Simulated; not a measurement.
The system is TlCu2S2 (Thalcusite).

```xyz
5
Lattice="-1.8885 1.8885 6.6895 1.8885 -1.8885 6.6895 1.8885 1.8885 -6.6895" Properties=species:S:1:pos:R:3 pbc="T T T"
Tl    0.0000    0.0000    0.0000
Cu    1.8885    0.0000    3.3448
Cu    0.0000    1.8885    3.3448
S     0.0000    0.0000    8.5626
S     0.0000    0.0000    4.8165
```

Base run:

- Program: an electronic-structure code
- Functional: LDA
- Potentials or basis: built-in PAW
- Cutoff: 420 eV (not typed: the program's choice for these potentials)
- k mesh: 10 × 10 × 10
- Occupations: fermi-dirac, width 0.05 eV
- Spin: no spin polarisation
- Hubbard terms: Cu d U = 2 eV

Its results: band gap on the k mesh none (metal or under the smearing width); pressure -7.2 GPa; largest force 1.005 eV/Å.

Problem. After a change of settings the same cell gave: band gap on the k mesh none (metal or under the smearing width); pressure -5.8 GPa; largest force 0.582 eV/Å. Which change was it?
A. hubbard terms from Cu d U = 2 eV to none; hubbard projectors from ortho-atomic (the default) to none
B. hubbard terms from Cu d U = 2 eV to Cu d U = 3 eV
C. hubbard terms from Cu d U = 2 eV to Cu d U = 8 eV

Solution. C.

Caveats: spin-orbit coupling is left out, which moves the levels of the heavy elements; the run has no spin polarisation; U without spin polarisation on a metal has little footing; the PAW data sets come from PBE, with cores solved anew for the run's functional, which leaves a small shift of forces and pressure; forces of over 1 eV/Å show positions far from the minimum, so gaps and moduli don't describe the material at rest (some runs).

Wall time of the runs with 5 atoms in the input: LDA band structure, 46 s; LDA+U band structure (7 runs), 45 to 56 s each. They ran on 2 threads of Arm Neoverse N1. Launch command: `dft run input.yaml --threads 2 --pin off --max-ram 5632MiB --backend cpu --events-out ev --progress --plain --runs-dir out`. This isn't a like-for-like benchmark. The hosts were shared, so the times are rough. The program was a development build.
